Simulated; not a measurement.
Crystal: MgF2.

```
Mg F
1.0
     4.64398    0.00000    0.00000
     0.00000    4.73495    0.00000
     0.00000    0.00000    3.09233
Mg F
2 4
Direct
  0.00000 0.00000 0.00000
  0.50000 0.50000 0.50000
  0.71417 0.67982 0.00000
  0.28583 0.32018 0.00000
  0.21417 0.82018 0.50000
  0.78583 0.17982 0.50000
```

The cell comes from a database or a generator and needn't be the stable form of this composition.

```yaml
Program: an electronic-structure code
Task: single point
Functional: PBE
Potentials_or_basis: built-in PAW
Cutoff: "420 eV (not typed: the program's choice for these potentials)"
k_mesh: 6 × 6 × 9
Occupations: fermi-dirac, width 0.05 eV
Spin: no spin polarisation
```

On this cell: pressure 0.0 GPa; largest force 0.076 eV/Å; band gap on the k mesh 6.88 eV, direct.

The same run follows on a disturbed copy (atoms moved at random, drawn with an rms of 0.05 Å):

```
Mg F
1.0
     4.64398    0.00000    0.00000
     0.00000    4.73495    0.00000
     0.00000    0.00000    3.09233
Mg F
2 4
Direct
  0.00531 0.00526 0.00811
  0.50596 0.50401 0.50208
  0.71001 0.67432 0.98705
  0.29908 0.31688 0.00945
  0.21631 0.82847 0.50781
  0.78577 0.17995 0.49026
```

Q: What does the disturbed cell give?

A: The energy moves by +7.0 meV/atom; pressure 0.6 GPa; largest force 0.680 eV/Å; band gap on the k mesh 6.88 eV, direct.

Forces in eV/Å, atoms in the order of the input:
```
Mg  -0.133 -0.082 -0.216
Mg  -0.212 -0.138 -0.152
F    0.400  0.460  0.301
F   -0.225  0.036 -0.121
F   -0.044 -0.267 -0.040
F    0.215 -0.010  0.228
```

Stress tensor (GPa, compression positive):
```
0.77 0.17 0.24
0.17 0.26 0.52
0.24 0.52 0.72
```

Caveats: odd divisions of the mesh miss points on the zone boundary, where band edges often lie, so the gap on the mesh can be too wide.

A k mesh can miss the band edges.

Of two timed runs behind this (PBE single point; inputs of 6 atoms), the shorter took 3.9 s of wall time and the longer 8.8 s, on 2 threads of Intel Xeon at 2.6 GHz (Ice Lake). Launch command: `dft run input.yaml --threads 2 --pin off --max-ram 5120MiB --backend cpu --events-out ev --progress --plain --runs-dir out`. The hosts were shared with other jobs. The program was a development build.
